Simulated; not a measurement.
## BeTe: from supercell energies to defect levels (O interstitial)

These are results of DFT PBEsol, scalar-relativistic, plane waves, PAW, not measurements. Settings: 420 eV cutoff, 2×2×2 k-mesh, shifted by half a step, Gaussian smearing of 0.01 eV, collinear spin in charge -1 alone.

Host crystal, relaxed:

```
CELL_PARAMETERS angstrom
0.00000 2.80296 2.80296
2.80296 0.00000 2.80296
2.80296 2.80296 0.00000
ATOMIC_POSITIONS crystal
Be 0.00000 0.00000 0.00000
Te 0.75000 0.75000 0.75000
```

The O interstitial was set at (0.500, 0.500, 0.500) of the host cell, in a supercell of 32 sites (705 Å³), relaxed at fixed cell in each charge q. The host's Kohn–Sham gap is 1.84 eV and its static dielectric constant 8.6 (mean). For each charge: the supercell's free energy over the neutral one with q electrons exchanged at the valence band top, F(q) − F(0) + qE_v; the image-charge term; and the term that aligns the potential far from the defect with the host's.

Spin-orbit coupling is left out, which matters for the bands and energies of heavy elements.

```tsv
q	F(q) − F(0) + qE_v (eV)	image charge (eV)	alignment (eV)
0	0.000	0.000	0.000
-1	0.361	0.273	-0.227
-2	1.310	1.092	-0.564
```

Question: Add the terms and find the levels between neighbouring charges, ε(q/q′) = [A(q′) − A(q)]/(q − q′), with and without the two corrections.

Answer: A(q): 0.000 eV for 0, 0.407 eV for -1, 1.838 eV for -2.
| level | corrected (eV over E_v) | uncorrected (eV) |
| --- | --- | --- |
| (0/-1) | 0.41 | 0.36 |
| (-1/-2) | 1.43 | 0.95 |

As a check, a point charge in a simple cubic cell of this volume has q²αe²/(2εL) = 0.268 q² eV (e² = 14.40 eV Å, α = 2.837, L = 8.90 Å); the shape of the real cell can change it somewhat. The term grows as q², so it pushes donor levels down and acceptor levels up. The program doubts the alignment for q = -1, -2, so levels beside it are uncertain by about that term.

Question: Which of these charges is lowest with the Fermi level at the valence band top, at mid-gap and at the conduction band bottom?

Answer: The line A(q) + qE_F that lies lowest gives the charge: 0 at E_F = 0.00 eV, -1 at E_F = 0.92 eV, -2 at E_F = 1.84 eV. In charge 0, -1 the cell has partly filled levels, from a carrier spread over the host's bands, a defect level that the small cell broadens into a band, or a degenerate defect level that the symmetric start can't split, so the levels beside it are doubtful. Charges beyond those computed could lie lower near the band edges.

Question: The neutral defect forms at 3.08 eV with atoms taken from and returned to the elements. What are the formation energies at those three Fermi levels, and what share of sites would hold the defect at 1200 K with E_F at mid-gap, if the host still stood at that temperature?

Answer: E_f = E_f(0) + A(q) + qE_F = 3.08, 2.56, 1.24 eV. In the dilute limit the share is exp(−E_f/k_BT) = exp(−2.565/0.1034) = 1.7×10⁻¹¹, leaving out degeneracy and vibrational entropy. This is the O-rich limit; a poorer supply of O, or a competing compound of it, raises E_f. The small cell and the narrow Kohn–Sham gap leave errors of tenths of an eV or more, which change the share by orders of magnitude.

Run times: 7 of the runs behind this (inputs of 2 to 33 atoms) needed 3.1 s to 2.6 min of wall time each (median 16 s), on 1 to 4 threads of Arm Neoverse V1 (where recorded). Of these: PBEsol single point (32 atoms), 16 s on 4 threads; PBEsol relaxation (3 runs, 33 atoms), 44 s to 2.6 min each on 4 threads. Launch command of the longest: `dft run input.yaml --threads 4 --pin off --max-ram 6144MiB --backend cpu --events-out ev --progress --plain --runs-dir out`. This isn't a like-for-like benchmark. Some machines were shared with other jobs. The program was a development build.
